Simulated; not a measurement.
## How much do the gradients of Li5SiP3 depend on the method?

Cell: a Materials Project structure (computed, not necessarily an observed phase), atoms as given.

Space group Cc (No. 9); a = 12.7671, b = 5.9062, c = 8.6033 Å, β = 109.48°.

```csv
site,Wyckoff,site symmetry,x,y,z
Li1,4a,1,0.3447,0.7394,0.4206
Li2,4a,1,0.4985,0.2850,0.2722
Li3,4a,1,0.6746,0.7609,0.0784
Li4,4a,1,0.3230,0.7656,0.9092
Li6,4a,1,0.6601,0.7415,0.5824
Si,4a,1,0.4996,0.1736,0.6940
P13,4a,1,0.5000,0.5390,0.0399
P14,4a,1,0.3425,0.0124,0.6722
P16,4a,1,0.6561,0.9889,0.3252
```

One atom of each set is listed; the run and its k-mesh use a cell of 18 atoms with edges of 7.03, 7.03, 8.60 Å.

First run. Level of theory: DFT, PBE, plane waves and PAW, scalar-relativistic, 420 eV cutoff, Γ-centred 5×5×4 k-points, Fermi–Dirac smearing 0.02 eV.

| site | V_zz (10²¹ V/m²) | η |
| --- | --- | --- |
| Li1 | 0.12 | 0.98 |
| Li2 | -0.044 | 0.66 |
| Li3 | 0.077 | 0.16 |
| Li4 | -0.034 | 0.77 |
| Li6 | -0.041 | 0.95 |
| Si | 7.92 | 0.08 |
| P13 | 5.73 | 0.88 |
| P14 | -5.51 | 0.79 |
| P16 | -5.31 | 0.86 |

Second run. The same atoms and settings, except that the functional is r2SCAN and the cutoff is 500 eV.

Task: What does the second run give?

Result: 

```tsv
site	V_zz	η	change of V_zz
Li1	-0.12	0.98	–
Li2	-0.043	0.69	0.00
Li3	0.077	0.18	0.00
Li4	-0.035	0.66	0.00
Li6	-0.040	0.94	0.00
Si	8.11	0.08	+0.19
P13	5.90	0.88	+0.17
P14	-5.66	0.81	-0.15
P16	-5.48	0.88	-0.17
```

The largest change of V_zz along a kept axis is on Si, from 7.92 to 8.11. In per cent, |V_zz| changes by +2 on Si, +3 on P (all sites that start above 0.5). On Li1 the largest principal value lies along another axis in the second run, so the two V_zz can't be compared directly.

With these PAW files V_zz is typically within 2 to 3 % of all-electron values, but misses above 10 % occur on Li.
For the first run: The largest force is 0.3 eV/Å, so the atoms aren't at the calculated equilibrium and relaxing them would move these values.

Time and hardware: of two timed runs behind this (inputs of 18 atoms), the shorter took 33 s of wall time and the longer 68 s, on one thread of Intel Xeon 6975P-C (Granite Rapids). Launch command: `dft run input.yaml --threads 1 --pin off --max-ram 2560MiB --backend cpu --events-out ev --progress --plain --runs-dir out`. The hosts were shared, and the program was a development build.
